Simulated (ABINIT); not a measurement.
A run of ABINIT 10.8.3 (patched build):

run.abi

```
pp_dirpath "./"
pseudos "Se.hgh, Mg.hgh"

acell 4.1346608854 4.1346608854 4.1346608854 Angstrom
rprim
     0.0000000000     0.7071067812     0.7071067812
     0.7071067812     0.0000000000     0.7071067812
     0.7071067812     0.7071067812     0.0000000000
ntypat 2
znucl 34 12
natom 2
typat 1 2
xred
     0.7500000000     0.7500000000     0.7500000000
     0.0000000000     0.0000000000     0.0000000000
chkprim 0
chksymtnons 0
tolsym 1.0e-6

ecut 27.0

kptopt 1
ngkpt 6 6 6
nshiftk 1
shiftk 0.0 0.0 0.0

ixc 2

nband 8
occopt 3
tsmear 0.05 eV

nstep 100
tolvrs 1.0e-10

iomode 3
prtwf 0
prteig 0
prtebands 0
enunit 1
prtvol 2
prtden 1
prtvha 1
prtvclmb 1
prtpot 1
prtelf 1
```

Potentials or basis: HGH LDA.

Command:

```sh
$ abinit run.abi > log 2>&1
```

Hardware: 1 thread of Arm Neoverse V1, on a shared host.

Q: Estimate the wall time of this run.

A: Wall time 7.5 s on 1 thread of Arm Neoverse V1, with other jobs on the host, peak memory 0.07 GiB. Counts: scf iterations 9, mpi ranks 1, k points 16, bands 8, plane waves 2285.
